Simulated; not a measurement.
Something may be wrong with this calculation of Zr.

Contents of input.yaml:

```yaml
crystal:
  lattice: { a: 3.62, b: 3.62, c: 3.62, alpha: 90.0, beta: 90.0, gamma: 90.0 }
  space_group: 229
  setting: { hermann_mauguin: Im-3m }
  reduce_to_primitive: true
  atoms:
    - { symbol: Zr, position: [0.0, 0.0, 0.0] }
kpoints:
  mp_grid: { grid: [10, 10, 10] }
scf:
  occupations: { method: gaussian, width: 0.1 }
  max_iter: 60
hamiltonian:
  xc: blyp
  pseudopotentials: { kind: all_electron, lapw: { basis_error: 0.002 } }
output:
  eigenvalues: true
  optics:
    e_range: [0, 20]
    de: 0.1
    sigma: 0.15
    nscf_kmesh: { grid: [15, 15, 15] }
accuracy: "yes please"
```

Potentials or basis: all-electron LAPW, scalar-relativistic.

Launch:

```sh
$ dft run input.yaml --threads 1 --pin off --max-ram 2560MiB --backend cpu --events-out ev --progress --plain --runs-dir out
```

Output:

```text
Error: YAML parse error: error: line 23 column 1: unknown variant `yes please`, expected one of low, medium, high
  --> <input>:23:1
   |
21 |     sigma: 0.15
22 |     nscf_kmesh: { grid: [15, 15, 15] }
23 | accuracy: "yes please"
   | ^ unknown variant `yes please`, expected one of low, medium, high
```

Q: How did it end, and where is the flaw?

A: The input was rejected before any iteration. The input holds a flaw that was put in on purpose: a value of the wrong type (accuracy = yes please).

Time and hardware: the run behind this lasted 0.02 s of wall time on one thread of AMD EPYC 9R45 (Zen 5). The host was shared with other jobs. The program was a development build.
